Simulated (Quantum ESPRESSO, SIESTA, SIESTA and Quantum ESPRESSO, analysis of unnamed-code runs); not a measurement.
# V_Sr in SrO (Fm-3m): how far do the levels depend on the basis, the mesh and the program? (SIESTA and Quantum ESPRESSO)

We place the charge-transition levels of V_Sr in SrO (Fm-3m) with atom-centred orbitals, then repeat the energies at other levels of method to see what holds. Model: a cell of 54 host atoms with 1 Sr taken out.

Program: SIESTA and Quantum ESPRESSO. Level of theory: SIESTA numerical-orbital DFT, PBEsol, DZP basis, PseudoDojo 0.4.1 potentials converted to PSML; charged supercells in a uniform background, point-charge correction with alignment at far sites. Results are calculated unless marked as measured.

## Step 1: The starting structure

The cell holds 53 atoms: 26 Sr and 27 O. Cell: a = 11.008 Å, b = 11.008 Å, c = 11.008 Å, α = 60.0°, β = 60.0°, γ = 60.0°. It derives from SrO (space group Fm-3m). Nearest the centre at fractional (0.500, 0.500, 0.500): O33 at 2.59 Å, O45 at 2.59 Å, O29 at 2.59 Å, O47 at 2.59 Å, O35 at 2.59 Å, O51 at 2.59 Å, Sr38 at 3.67 Å, Sr15 at 3.67 Å.

Coordinates:

```xyz
53
Lattice="0.0006 7.7838 7.7838 7.7838 0.0006 7.7838 7.7838 7.7838 0.0006" Properties=species:S:1:pos:R:3 pbc="T T T"
Sr    2.5947    2.5947    2.5947
O     0.0000    0.0000    0.0000
Sr    5.1893    5.1893    2.5949
O     2.5946    2.5946    0.0002
Sr    7.7839    7.7839    2.5951
O     5.1892    5.1892    0.0004
Sr    5.1893    2.5949    5.1893
O     2.5946    0.0002    2.5946
Sr    7.7839    5.1895    5.1895
O     5.1892    2.5948    2.5948
Sr   10.3784    7.7841    5.1897
O     7.7838    5.1894    2.5950
Sr    7.7839    2.5951    7.7839
O     5.1892    0.0004    5.1892
Sr   10.3784    5.1897    7.7841
O     7.7838    2.5950    5.1894
Sr   12.9730    7.7843    7.7843
O    10.3783    5.1896    5.1896
Sr    2.5949    5.1893    5.1893
O     0.0002    2.5946    2.5946
Sr    5.1895    7.7839    5.1895
O     2.5948    5.1892    2.5948
Sr    7.7841   10.3784    5.1897
O     5.1894    7.7838    2.5950
Sr    5.1895    5.1895    7.7839
O     2.5948    2.5948    5.1892
O     5.1894    5.1894    5.1894
Sr   10.3787   10.3787    7.7843
O     7.7840    7.7840    5.1896
Sr    7.7841    5.1897   10.3784
O     5.1894    2.5950    7.7838
Sr   10.3787    7.7843   10.3787
O     7.7840    5.1896    7.7840
Sr   12.9732   10.3789   10.3789
O    10.3786    7.7842    7.7842
Sr    2.5951    7.7839    7.7839
O     0.0004    5.1892    5.1892
Sr    5.1897   10.3784    7.7841
O     2.5950    7.7838    5.1894
Sr    7.7843   12.9730    7.7843
O     5.1896   10.3783    5.1896
Sr    5.1897    7.7841   10.3784
O     2.5950    5.1894    7.7838
Sr    7.7843   10.3787   10.3787
O     5.1896    7.7840    7.7840
Sr   10.3789   12.9732   10.3789
O     7.7842   10.3786    7.7842
Sr    7.7843    7.7843   12.9730
O     5.1896    5.1896   10.3783
Sr   10.3789   10.3789   12.9732
O     7.7842    7.7842   10.3786
Sr   12.9735   12.9735   12.9735
O    10.3788   10.3788   10.3788
```

Screening for the image-charge correction: ε∞ = 3.85, ε0 = 20.08, from a response run on this crystal (DFPT, PBEsol, Quantum ESPRESSO) at that run's own cell.

The cell's shortest repeat is 11.0 Å.

The primitive cell was relaxed at this level beforehand, to 34.93 Å³.

The defect-free supercell was relaxed beforehand, from displaced atoms: they ended at most 0.01 Å from the sites they started about, so the symmetric structure holds.

## Step 2: Band edges

Levels are counted from the valence top, which comes from the unit cell, dense mesh; the energy of the host comes from the defect-free supercell at the defects' own k-points, so that the host's part of the sampling error cancels.

File host.fdf:

```
SystemName                      SrO
SystemLabel                     host
NumberOfSpecies                 2
NumberOfAtoms                   2
%block ChemicalSpeciesLabel
  1   38 Sr
  2    8 O
%endblock ChemicalSpeciesLabel
LatticeConstant                 1.0 Ang
%block LatticeVectors
     0.000209000     2.594586000     2.594586000
     2.594586000     0.000209000     2.594586000
     2.594586000     2.594586000     0.000209000
%endblock LatticeVectors
AtomicCoordinatesFormat         Fractional
%block AtomicCoordinatesAndAtomicSpecies
     0.499999904     0.499999904     0.499999904  1
     0.000000000     0.000000000     0.000000000  2
%endblock AtomicCoordinatesAndAtomicSpecies
%block kgrid.MonkhorstPack
   10   0   0  0.00
    0  10   0  0.00
    0   0  10  0.00
%endblock kgrid.MonkhorstPack
XC.Functional                   GGA
XC.Authors                      PBEsol
PAO.BasisSize                   DZP
PAO.EnergyShift                 0.005 Ry
Mesh.Cutoff                     300 Ry
OccupationFunction              FD
ElectronicTemperature           0.01 eV
MaxSCFIterations                150
SCF.MustConverge                true
SCF.Mixer.Method                Pulay
SCF.Mixer.Weight                0.2
SCF.Mixer.History               10
SCF.DM.Tolerance                1.0e-4
SCF.H.Tolerance                 1.0e-3 eV
WriteForces                     true
Charge.Mulliken                 end
```

Run with:

```
> OMP_NUM_THREADS=1 siesta host.fdf > host.out
```

What it wrote:

```text
Version         : 5.4.2

                           ***********************
                           *  WELCOME TO SIESTA  *
                           ***********************

[...]
reinit: Reading from file host.fdf

reinit: -----------------------------------------------------------------------
reinit: System Name: SrO
reinit: -----------------------------------------------------------------------
reinit: System Label: host
reinit: -----------------------------------------------------------------------

initatom: Reading input for the pseudopotentials and atomic orbitals ----------
Species number:   1 Atomic number:   38 Label: Sr
Species number:   2 Atomic number:    8 Label: O

[... pseudopotential checks and orbital generation ...]

prinput: Basis input

PAO.BasisType split

%block ChemicalSpeciesLabel
    1   38 Sr                      # Species index, atomic number, species label
    2    8 O                       # Species index, atomic number, species label
%endblock ChemicalSpeciesLabel

%block PAO.Basis                 # Define Basis set
# WARNING: This information might be incomplete!
[...]
(Free)E + p*V (eV/cell)    -1380.5643
Target enthalpy (eV/cell)    -1380.5412
[...]
siesta: Final energy (eV):
siesta:  Band Struct. =    -324.230043
siesta:       Kinetic =     551.762443
siesta:       Hartree =     230.885657
siesta:         Exch. =    -314.160566
siesta:         Corr. =     -26.255438
siesta:   Exch.-corr. =    -340.416004
siesta:  Ion-electron =   -1040.979078
siesta:       Ion-ion =    -781.794180
siesta:         Total =   -1380.541162
siesta:         Fermi =      -7.531836
[...]
siesta: Stress tensor (static) (eV/Ang**3):
siesta:     0.000663   -0.000008   -0.000008
siesta:    -0.000008    0.000663   -0.000008
siesta:    -0.000008   -0.000008    0.000663
[...]
siesta: Cell volume =         34.928644 Ang**3
[...]
siesta: Pressure (static):
siesta:                Solid            Molecule  Units
siesta:          -0.00000722         -0.00000722  Ry/Bohr**3
siesta:          -0.00066312         -0.00066327  eV/Ang**3
siesta:          -1.06243699         -1.06268120  kBar
[...]
mulliken: Qtot =       16.000

Mulliken Atomic Populations:
Atom #   charge [q] valence [e]  Species
     1     1.177622    8.822378  Sr
     2    -1.177622    7.177622  O
 Total     0.000000

Job completed
```

The job ended after 15 s (1 MPI rank of Arm Neoverse V1, shared host; peak memory 0.19 GiB).

The gap at this level is 2.86 eV.

Test of the sampling: at one point at (¼, ¼, ¼) the host's energy lies 15 meV an atom above its value on the primitive cell's dense mesh, close enough for the relaxations, while formation energies at this sampling may be off by a tenth of an eV or more.

[end of part 1 of 6]

[Logs are printed without paths, hosts, clocks, repeated set-up lines and the standing remarks that a program may print on its own settings, such as how far it seeks lower states.]

[Hosts, paths, dates, database ids (printed as entryN), source tags and the programs' standing remarks are cut or masked in the printed files.]

[For some hosts the program warned that the k-mesh of the response run may be too coarse for force constants and the static dielectric constant; such warnings are not shown here.]

[Charge tables in the logs are Mulliken or Hirshfeld populations, whose sizes and signs can differ; where basis functions stand at a vacancy, SIESTA counts their charge against the missing atom's valence.]

[In relaxation paths of CP2K, step 0 can be the structure after the first move, since the trajectory file begins there, and the last row can be the final structure solved once more.]

[This study's Quantum ESPRESSO runs used version 7.5.]
